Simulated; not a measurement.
**EuSi2 (I4_1/amd): equation of state**

The task here is to estimate one member of a computed series from the others.

Computed with an electronic-structure code (DFT PBE+U (U_eff = 6 eV on Eu 4f), scalar-relativistic, plane waves, PAW, unless a step's input says otherwise).

These runs use a low cutoff (300 eV) and a coarse mesh on purpose, to show what cheap settings give: their numbers aren't properties of the material.

### The system as given

It takes space group I4_1/amd (No. 141, tetragonal). Conventional cell: a = 4.346 Å, b = 4.346 Å, c = 13.756 Å, α = 90.00°, β = 90.00°, γ = 90.00°. Eu (site symmetry -4m2) has 12 Si at 3.15 to 3.29 Å as nearest neighbours. Around Si (site symmetry 2mm) lie 3 Si at 2.32 to 2.44 Å and 6 Eu at 3.15 to 3.29 Å.

Coordinates:

```cif
data_structure
_symmetry_space_group_name_H-M 'P 1'
_symmetry_Int_Tables_number 1
_cell_length_a 7.5332
_cell_length_b 7.5332
_cell_length_c 7.5332
_cell_angle_alpha 146.469
_cell_angle_beta 146.469
_cell_angle_gamma 48.151
_cell_volume 129.91
loop_
_atom_site_label
_atom_site_type_symbol
_atom_site_fract_x
_atom_site_fract_y
_atom_site_fract_z
_atom_site_occupancy
Eu1 Eu 0.75000 0.25000 0.50000 1
Eu2 Eu 0.00000 0.00000 0.00000 1
Si1 Si 0.16553 0.66553 0.50000 1
Si2 Si 0.58447 0.58447 0.00000 1
Si3 Si 0.33447 0.83447 0.50000 1
Si4 Si 0.41553 0.41553 0.00000 1
```

This cell comes from an earlier session at PBE+U (U_eff = 6 eV on Eu 4f): 21.651 Å³/atom at 0.00 GPa, on a 6×6×6 mesh. The large moments point both ways and cancel.

Volume factors to run: 0.980, 1.020, 0.960, 1.040.

Set-up of the first run:

Input file input.yaml:

```yaml
crystal:
  lattice:
    - [-2.1584106991, 2.1584106991, 6.831686742]
    - [2.1584106991, -2.1584106991, 6.831686742]
    - [2.1584106991, 2.1584106991, -6.831686742]
  atoms:
    - { symbol: Eu, position: [0.75, 0.25, 0.5], spin: 7.57 }
    - { symbol: Eu, position: [0.0, 0.0, 0.0], spin: -7.57 }
    - { symbol: Si, position: [0.1655254735, 0.6655254735, 0.5] }
    - { symbol: Si, position: [0.5844745392, 0.5844745392, 0.0] }
    - { symbol: Si, position: [0.3344745265, 0.8344745265, 0.5] }
    - { symbol: Si, position: [0.4155254608, 0.4155254608, 0.0] }
basis:
  ecutwfc: 300
  ecutrho_ratio: 4
kpoints:
  mp_grid: { grid: [6, 6, 6] }
hamiltonian:
  xc: pbe
  hubbard:
    sites:
      - { species: Eu, l: f, u_eff: 6.0, starting_ns: start.occupation_matrices }
    ns_hold: { iters: 6 }
scf:
  occupations: { method: gaussian, width: 0.05 }
  lower_state_search: "off"
output:
  forces: true
  stress: true
  eigenvalues: true
  populations: true
magnetization:
  spin_polarized: true
relax:
  f_tol: 0.01
  max_steps: 40
  cell: { stress_tol: 0.1, fix: [volume] }
```

The open shells start from the occupation matrices of the run at the neighbouring geometry (file start.occupation_matrices).

Command:

```
dft run input.yaml --threads 2 --pin off --max-ram 5120MiB --backend cpu --events-out ev --progress --plain --runs-dir out
```

Among the steps run: Volume × 0.980; At 1.020 of the relaxed volume; Scaling the volume by 0.960; At 1.040 of the relaxed volume.

One of the session's tables, all rows but one given; the rest of the session is left out.

It belongs to the step «Energy and pressure against volume». 

| volume (Å³/atom) | energy (meV/atom) | pressure (GPa) | moment of atom 1 (μB) |
| --- | --- | --- | --- |
| 20.785 | 6.50 | 2.52 | 6.86 |
| 21.218 | ? | ? | ? |
| 21.651 | 0.00 | 0.00 | 6.88 |
| 22.084 | 1.61 | -1.07 | 6.89 |
| 22.517 | 5.39 | -2.02 | 6.89 |

Estimate the missing values for volume (Å³/atom) = 21.218.

Worked estimate for «energy (meV/atom)». A straight line through the neighbours (20.785, 6.50) and (21.651, 0.00) gives 6.50 + (0.00 − 6.50) × (21.218 − 20.785) / (21.651 − 20.785) = 3.25; a parabola fitted to 3 rows on both sides gives 1.63.

**Answer.** energy (meV/atom): 1.31; pressure (GPa): 1.19; moment of atom 1 (μB): 6.87. In «energy (meV/atom)» the line misses by +1.94 and the parabola by +0.32.

To keep in mind: Warnings in the runs' records: filled band counts differ across k points, cutoff below recommended, stability check not made.

Timing: 5 of the runs behind this (inputs of 6 atoms) took 69 s to 1.9 min of wall time each (median 72 s), on 2 threads of Arm Neoverse V1. The hosts were shared with other jobs. The program was a development build.
